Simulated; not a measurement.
# Calculated field gradients at the nuclei for CsMgPO4

The cell is an entry of the Crystallography Open Database (COD), ions relaxed with PBE at fixed cell.

Space group P2_1/c (No. 14); a = 5.5034, b = 8.9550, c = 10.9927 Å, β = 119.35°.

| site | Wyckoff | site symmetry | x | y | z |
| --- | --- | --- | --- | --- | --- |
| Cs | 4e | 1 | 0.5428 | 0.9969 | 0.7902 |
| Mg | 4e | 1 | 0.1604 | 0.8182 | 0.4198 |
| P | 4e | 1 | 0.8246 | 0.7036 | 0.0850 |
| O13 | 4e | 1 | 0.5287 | 0.7620 | 0.9793 |
| O17 | 4e | 1 | 0.8980 | 0.7579 | 0.2327 |
| O21 | 4e | 1 | 0.0370 | 0.7671 | 0.0436 |
| O25 | 4e | 1 | 0.8308 | 0.5317 | 0.0829 |

One atom of each set is listed.

The numbers come from a DFT calculation (PBE, plane waves and PAW, scalar-relativistic, 420 eV cutoff, Γ-centred 4×3×2 k-points, Fermi–Dirac smearing 0.02 eV).

Conventions: |V_zz| ≥ |V_yy| ≥ |V_xx|, η = (V_xx − V_yy)/V_zz, C_Q = eQV_zz/h. ν_Q = 3|C_Q|/[2I(2I − 1)].

Cs-133: I = 7/2, Q = -3.430 mb; 25Mg: I = 5/2, Q = 199.4 mb; 17O: I = 5/2, Q = -25.58 mb. Quadrupole moments are those of Pyykkö's year-2017 table.

**Question.** What field gradients does the calculation give at each kind of site?

**Answer.** 

```csv
site,atoms,first shell,C_Q (MHz),η,ν_Q (MHz)
Cs,4,2 O at 2.98–3.00 Å; also 4 O at 3.19–3.44 Å,-0.204,0.89,0.015
Mg,4,4 O at 1.91–1.95 Å,2.27,0.30,0.340
O13,4,"1 P at 1.56 Å, 1 Mg at 1.94 Å, angle 132°; also 1 Cs at 2.98 Å",-5.49,0.08,0.824
O17,4,"1 P at 1.55 Å, 1 Mg at 1.92 Å, angle 152°; also 2 Cs at 3.19–3.26 Å",-5.65,0.10,0.847
O21,4,"1 P at 1.55 Å, 1 Mg at 1.95 Å, angle 129°; also 1 Cs at 3.00 Å",-5.40,0.08,0.810
O25,4,"1 P at 1.54 Å, 1 Mg at 1.91 Å, angle 180°",-5.72,0.02,0.858
```

At O13, O17 and O21 V_zz points along the shorter of its two bonds, to P (within 5°) in each case. At O25 V_zz points along the line of its two bonds (within 1°).

P has no stable isotope with a ground-state quadrupole moment in the table, so these sites are left out.

Without spin–orbit coupling (the program notes it for Cs) the gradients can shift by some per cent, and by up to a factor of two, as the program warns. The database positions were far from equilibrium, so the relaxed structure may not be the compound's real one.

The relaxation (8 steps) took 3.5 min of wall time (3.5 min of CPU time) and 1.2 GiB at its peak, on 1 thread of Intel Xeon 6975P-C (Granite Rapids) (x86_64; 16 cores open to the job, memory cap 3.0 GiB, no GPU), a shared host with a load of 0.4 a core.
